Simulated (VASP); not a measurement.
# Gap renormalisation by electron-phonon coupling: which mistake do these runs share?

Each of these inputs has the same fault, where another one for the same material works.

| Material | Functional | What happens |
|---|---|---|
| GaP, F-43m (no. 216) | LDA | stops |
| Te, P3_121 (no. 152) | LDA | stops |
| SrO, Fm-3m (no. 225) | PBEsol | stops |
| Si, Fd-3m (no. 227) | PBEsol | stops |
| BAs, F-43m (no. 216) | PBE | stops |
| InP, F-43m (no. 216) | LDA | stops |

VASP's message in the first such case: «error: fft grid from phelel 24 24 24 different from wf 20 20 20».

## Answer

Cutoff changed after the potential, grids differ.

The input for GaP that works:

INCAR.step1:
```
SYSTEM = GaP
  PREC = Accurate
  ENCUT = 380
  EDIFF = 1E-8
  LREAL = .False.
  LASPH = .True.
  LWAVE = .False.
  LCHARG = .False.
  ALGO = Normal
  NELM = 100
  ISMEAR = 0
  SIGMA = 0.01
  EFERMI = MIDGAP
  GGA = CA
  IBRION = 2
  ISIF = 3
  NSW = 60
  EDIFFG = -0.001
```

INCAR.step2, as INCAR.step1 but for:
```
- IBRION = 2
- ISIF = 3
- NSW = 60
- EDIFFG = -0.001
+ LEPSILON = .True.
```

INCAR.step3:
```
SYSTEM = GaP
  PREC = Accurate
  ENCUT = 380
  EDIFF = 1E-6
  LREAL = .False.
  LASPH = .True.
  LWAVE = .False.
  LCHARG = .False.
  ALGO = Normal
  NELM = 100
  ISMEAR = 0
  SIGMA = 0.01
  EFERMI = MIDGAP
  GGA = CA
  IBRION = 6
  NFREE = 2
  POTIM = 0.015
  NSW = 1
  ELPH_POT_GENERATE = .True.
  ELPH_POT_LATTICE = 0.0000000000 2.6946746677 2.6946746677 2.6946746677 0.0000000000 2.6946746677 2.6946746677 2.6946746677 0.0000000000
  PHON_DIELECTRIC = 10.87073 0.00000 0.00000 0.00000 10.87073 0.00000 0.00000 0.00000 10.87073
  PHON_BORN_CHARGES = 2.07757 0.00000 0.00000 0.00000 2.07757 0.00000 0.00000 0.00000 2.07757 -2.07757 0.00000 0.00000 0.00000 -2.07757 0.00000 0.00000 0.00000 -2.07757
  KPAR = 2
```

INCAR.step4:
```
SYSTEM = GaP
  PREC = Accurate
  ENCUT = 380
  EDIFF = 1E-8
  LREAL = .False.
  LASPH = .True.
  LWAVE = .False.
  LCHARG = .False.
  ALGO = Normal
  NELM = 100
  ISMEAR = 0
  SIGMA = 0.01
  EFERMI = MIDGAP
  GGA = CA
  ELPH_MODE = RENORM
  ELPH_IGNORE_IMAG_PHONONS = .True.
  ELPH_SELFEN_TEMPS = 0 100 200 300 400 500 600
  ELPH_SELFEN_DELTA = 0.01
  KPAR = 8
  ELPH_NBANDS = -2
  KPOINTS_OPT_MODE = 2
  ENCUTLR = 50
```

KPOINTS.step1:
```
k-points
0
Gamma
  10 10 10
```

KPOINTS.step3:
```
Automatic mesh
0
Gamma
  2 2 2
  0 0 0
```

KPOINTS.step4:
```
Automatic mesh
0
Gamma
  6 6 6
  0 0 0
```

KPOINTS_ELPH:
```
Automatic mesh
0
Gamma
  5 5 5
  0 0 0
```

POSCAR.step1:
```
GaP
1.0
    0.0000000000      2.7252500000      2.7252500000
    2.7252500000      0.0000000000      2.7252500000
    2.7252500000      2.7252500000      0.0000000000
Ga P
1 1
Direct
    0.0000000000      0.0000000000      0.0000000000
    0.7500000000      0.7500000000      0.7500000000
```

POSCAR.step2:
```
Ga P
 1.0000000000000000
    -0.0000000000000000    2.6946746676578153    2.6946746676578153
     2.6946746676578153    0.0000000000000000    2.6946746676578153
     2.6946746676578153    2.6946746676578153    0.0000000000000000
 Ga  P
   1   1
Direct
  0.0000000000000000  0.0000000000000000 -0.0000000000000000
  0.7500000000000001  0.7500000000000001  0.7500000000000001
```

POSCAR.step3:
```
Ga P
 1.0000000000000000
     0.0000000000000000    5.3893493353156305    5.3893493353156305
     5.3893493353156305    0.0000000000000000    5.3893493353156305
     5.3893493353156305    5.3893493353156305    0.0000000000000000
 Ga  P
   8   8
Direct
  0.0000000000000000  0.0000000000000000 -0.0000000000000000
  0.0000000000000000  0.0000000000000000  0.4999999999999999
  0.0000000000000000  0.4999999999999999 -0.0000000000000000
 -0.0000000000000002  0.4999999999999998  0.5000000000000002
  0.4999999999999999  0.0000000000000000 -0.0000000000000000
  0.4999999999999998 -0.0000000000000002  0.5000000000000002
  0.4999999999999999  0.4999999999999999 -0.0000000000000000
  0.4999999999999999  0.4999999999999999  0.4999999999999999
  0.3750000000000001  0.3750000000000001  0.3750000000000001
  0.3750000000000001  0.3750000000000001  0.8750000000000001
  0.3750000000000001  0.8750000000000001  0.3750000000000000
  0.3750000000000001  0.8750000000000001  0.8750000000000001
  0.8750000000000001  0.3750000000000001  0.3750000000000000
  0.8750000000000001  0.3750000000000001  0.8750000000000001
  0.8750000000000001  0.8750000000000001  0.3750000000000001
  0.8750000000000001  0.8750000000000001  0.8750000000000001
```

Commands (each step's output is kept before the next begins):
```
cat potpaw_LDA.64/Ga_d/POTCAR potpaw_LDA.64/P/POTCAR > POTCAR
cp INCAR.step1 INCAR
cp KPOINTS.step1 KPOINTS
cp POSCAR.step1 POSCAR
mpirun -np 8 vasp_std > vasp.out
cp CONTCAR POSCAR
cp INCAR.step2 INCAR
cp POSCAR.step2 POSCAR
mpirun -np 8 vasp_std > vasp.out
cp INCAR.step3 INCAR
cp KPOINTS.step3 KPOINTS
cp POSCAR.step3 POSCAR
mpirun -np 8 vasp_std > vasp.out
cp CONTCAR_ELPH POSCAR
cp INCAR.step4 INCAR
cp KPOINTS.step4 KPOINTS
mpirun -np 8 vasp_std > vasp.out
```

Changes against the working input:
```
(step 4)
- ENCUT = 380
+ ENCUT = 228
```

Run times: 18 timed runs behind this (inputs of 2 to 3 atoms; 6 unconverged or failed) lasted 64 s to 4.5 h of wall time each (median 4.3 min), on 8 MPI ranks of various AMD EPYC and Intel Xeon processors. The hosts were shared, so the times are rough.
